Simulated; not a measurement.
Crystal: LaSi3Ir.

```xyz
5
Lattice="-2.1390 2.1390 4.9150 2.1390 -2.1390 4.9150 2.1390 2.1390 -4.9150" Properties=species:S:1:pos:R:3 pbc="T T T"
Ir    0.0000    0.0000    6.4416
La    0.0000    0.0000    0.0000
Si    0.0000    0.0000    4.0421
Si    2.1390    0.0000    2.5705
Si    0.0000    2.1390    2.5705
```

Base run:

- Program: an electronic-structure code
- Functional: RPBE
- Potentials or basis: built-in PAW
- Cutoff: 420 eV (not typed: the program's choice for these potentials)
- k mesh: 9 × 9 × 9
- Occupations: fermi-dirac, width 0.05 eV
- Spin: no spin polarisation

Its results: band gap on the k mesh none (metal or under the smearing width); pressure 4.5 GPa; largest force 0.435 eV/Å.

**Question.** After a change of settings the same cell gave: band gap on the k mesh none (metal or under the smearing width); pressure 2.4 GPa; largest force 0.388 eV/Å. Which change was it?
A. functional from RPBE to PBE; occupations from fermi-dirac, width 0.05 eV to gaussian, width 0.012 eV
B. functional from RPBE to BLYP
C. functional from RPBE to r2SCAN; cutoff from 420 eV (not typed: the program's choice for these potentials) to 500 eV (not typed: the program's choice for these potentials)
D. functional from RPBE to revPBE

**Answer.** A.

Caveats: spin-orbit coupling is left out, which moves the levels of the heavy elements (some runs); the PAW data sets come from PBE, with cores solved anew for the run's functional, which leaves a small shift of forces and pressure (some runs).

Wall-clock times with 5 atoms in the input: PBE single point, 5 s; RPBE band structure, 11 s; BLYP band structure, 11 s; revPBE band structure, 14 s; r2SCAN band structure, 18 s. They ran on 2 threads of Intel Xeon 6975P-C (Granite Rapids). Launch command: `dft run input.yaml --threads 2 --pin off --max-ram 5632MiB --backend cpu --events-out ev --progress --plain --runs-dir out`. This isn't a like-for-like benchmark. The hosts were shared, and the program was a development build.
